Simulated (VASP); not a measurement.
AlGaN2: relaxation of cell and atoms with PBE

AlGaN2:

```xyz
4
Lattice="3.1453 0.0000 0.0000 -1.5726 2.7239 0.0000 0.0000 0.0000 5.0969" Properties=species:S:1:pos:R:3 pbc="T T T"
Al    0.0000    0.0000    5.0931
Ga    1.5726    0.9080    2.5340
N     1.5726    0.9080    0.5699
N     0.0000    0.0000    3.2017
```

The cell comes from a database or a generator and needn't be the stable form of this composition.

```json
{
 "Program": "VASP 6.6.1",
 "Task": "relaxation of cell and atoms",
 "Functional": "PBE",
 "Potentials or basis": "VASP PAW PBE potentials, release 64 (Al, Ga_d, N)",
 "Cutoff": "600 eV",
 "k mesh": "9 × 9 × 6",
 "Occupations": "gaussian, width 0.02 eV",
 "Spin": "no spin polarisation",
 "Dipole correction": "no",
 "Further INCAR settings": "ALGO = Normal; EDIFF = 1e-07; IBRION = 2; EDIFFG = -0.005; NSW = 100; ISIF = 3"
}
```

| Item | Value |
| --- | --- |
| Relaxed volume | 11.19 Å³/atom |
| Relaxed cell | a = 3.171 Å, b = 3.171 Å, c = 5.141 Å, α = 90.00°, β = 90.00°, γ = 120.00° |
| Space group after relaxing (to 0.05 Å) | P3m1 (No. 156) |
| Energy gained by relaxing | 4.0 meV/atom |
| Ionic steps | 8 |
| Pressure after relaxing | 0.0 GPa |
| Band gap on the k mesh | 2.70 eV, direct |

The path:
| step | energy change (eV) | largest force (eV/Å) | pressure (GPa) | volume (Å³) |
| --- | --- | --- | --- | --- |
| 1 | 0.0000 | 0.0376 | 4.80 | 43.67 |
| 2 | -0.0039 | 0.0441 | -3.83 | 45.77 |
| 3 | -0.0161 | 0.0176 | -0.01 | 44.77 |
| 4 | -0.0161 | 0.0172 | 0.10 | 44.75 |
| 5 | -0.0162 | 0.0054 | 0.07 | 44.75 |
| 6 | -0.0162 | 0.0030 | 0.08 | 44.75 |
| 7 | -0.0162 | 0.0013 | -0.06 | 44.78 |
| 8 | -0.0162 | 0.0012 | 0.01 | 44.77 |

Final structure:
```xyz
4
Lattice="3.1709 0.0000 0.0000 -1.5854 2.7461 0.0000 0.0000 0.0000 5.1413" Properties=species:S:1:pos:R:3 pbc="T T T"
Al   -1.5854    2.7461    5.1376
Ga    1.5854    0.9154    2.5567
N     1.5854    0.9154    0.5734
N     0.0000    0.0000    3.2303
```

Levels at points of the mesh, in eV from the valence-band top:
```tsv
k point	band 9	band 10	band 11	band 12	band 13	band 14	band 15	band 16	band 17
(0.00, 0.00, 0.00)	-1.08	-1.08	-0.12	0.00	0.00	2.70	5.38	9.53	10.39
(0.00, 0.00, 0.50)	-3.06	-0.89	-0.89	-0.21	-0.21	4.74	5.48	8.80	9.49
```

Run time: 2.4 min on 1 thread of Intel(R) Xeon(R) 6975P-C (Granite Rapids) (shared host), peak memory 0.23 GiB.

Expect the measured gap to be larger: semilocal functionals such as PBE lack the derivative discontinuity.
